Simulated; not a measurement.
Crystal: NaBi.

```
CELL_PARAMETERS angstrom
3.40520 0.00000 0.00000
0.00000 3.40520 0.00000
0.00000 0.00000 4.86714
ATOMIC_POSITIONS crystal
Bi 0.00000 0.00000 0.00000
Na 0.50000 0.50000 0.50000
```

The cell is a database's computed one.

- Program: an electronic-structure code
- Task: relaxation of cell and atoms
- Functional: BLYP
- Potentials or basis: built-in PAW
- Cutoff: 420 eV (not typed: the program's choice for these potentials)
- k mesh: 8 × 8 × 6
- Occupations: fermi-dirac, width 0.05 eV
- Spin: no spin polarisation

At the start: volume 28.22 Å³/atom.

Question: Where does the relaxation end?

Answer: It ends after 5 steps and the volume is 30.57 Å³/atom (+8.3 %); space group P4/mmm (No. 123, to 0.05 Å).

The path:
```tsv
step	energy change (eV)	largest force (eV/Å)	volume (Å³)
1	0.0000	0.0000	56.44
2	-0.0355	0.0000	60.00
3	-0.0372	0.0000	60.97
4	-0.0372	0.0000	61.14
5	-0.0379	0.0000	61.14
```

Final structure:
```yaml
crystal:
  lattice:
    - [3.52222, 0.00000, 0.00000]
    - [0.00000, 3.52222, 0.00000]
    - [0.00000, 0.00000, 4.92846]
  atoms:
    - { symbol: Bi, position: [0.00000, 0.00000, 0.00000] }
    - { symbol: Na, position: [0.50000, 0.50000, 0.50000] }
```

Caveat: the plane-wave basis is chosen anew once the cell has moved, so the energies of steps on either side of that aren't comparable; the PAW data sets come from PBE, with cores solved anew for the run's functional, which leaves a small shift of forces and pressure.

Timing: the BLYP cell relaxation behind this (2 atoms in its input) took 12 s of wall time on 2 threads of Intel Xeon at 2.5 GHz (Skylake/Cascade Lake), with a peak memory of 0.39 GiB. Command: `dft run input.yaml --threads 2 --pin off --max-ram 5632MiB --backend cpu --events-out ev --progress --plain --runs-dir out`. The host was shared, and the program was a development build.
